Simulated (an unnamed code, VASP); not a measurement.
# Pt in VASP and in the unnamed code

Contents of INCAR:

```
SYSTEM = Pt
PREC = Accurate
ENCUT = 520
EDIFF = 1E-6
ISMEAR = 0
SIGMA = 0.15
LREAL = .FALSE.
LASPH = .TRUE.
NELM = 60
ALGO = Fast
ISIF = 2
LWAVE = .FALSE.
LCHARG = .FALSE.
GGA = PS
NBANDS = 17
```

The input KPOINTS:

```
regular mesh
0
G
  18 18 12
  0 0 0
```

The input POSCAR:

```
Pt
1.0
    0.0000000000     -1.9579000000     -1.9579000000
    0.0000000000      1.9579000000     -1.9579000000
    3.9158000000      0.0000000000      0.0000000000
Pt
2
Direct
    0.5000000000      0.5000000000      0.5000000000
    0.0000000000      0.0000000000      0.0000000000
```

Input for the unnamed code:

```yaml
crystal:
  lattice:
    - [0.0, -1.9579, -1.9579]
    - [0.0, 1.9579, -1.9579]
    - [3.9158, 0.0, 0.0]
  atoms:
    - { symbol: Pt, position: [0.5, 0.5, 0.5] }
    - { symbol: Pt, position: [0.0, 0.0, 0.0] }
basis:
  ecutwfc: 420
kpoints:
  mp_grid: { grid: [18, 18, 12] }
hamiltonian:
  xc: pbesol
scf:
  occupations: { method: gaussian, width: 0.15 }
output:
  forces: true
  stress: true
  eigenvalues: true
```

Alike in both runs: task single point; functional PBEsol; k mesh 18 × 18 × 12; occupations gaussian, width 0.15 eV; no spin polarisation.

```csv
,VASP,unnamed code
version,VASP 6.6.1,unnamed code
potentials or method,"VASP PAW PBE potentials, release 64 (Pt)","scalar-relativistic, plane waves, PAW"
plane-wave cutoff (eV),520,420
valence electrons in the cell,20,36
```

VASP gave:

| Item | Value |
| --- | --- |
| gap on the k mesh at the Fermi level (eV) | none |
| pressure (GPa) | 0.2 |

Q: What did the unnamed code give for the same quantities?

A: gap on the k mesh at the Fermi level (eV): none; pressure (GPa): 0.6.

A gap of «none» marks a metal or a gap that the smearing closes. The two sets of potentials don't hold the same shells in valence.

Caveats: the PAW data sets were made with another functional, which shifts forces and pressure a little (VASP); the run breaks the cell's symmetry a little (VASP). The runs have no spin-orbit coupling, so splittings on Pt are missing.

How long it took:

- unnamed code: 4.8 s of wall time on 2 threads of an Arm Neoverse V2, started by `dft run input.yaml --threads 2 --pin off --max-ram 5120MiB --backend cpu --events-out ev --progress --plain --runs-dir out`.

Each run was timed once on a shared host, so it is rough. A run may also have computed things that aren't shown. The unnamed code was a development build. These times show the scale of the cost.
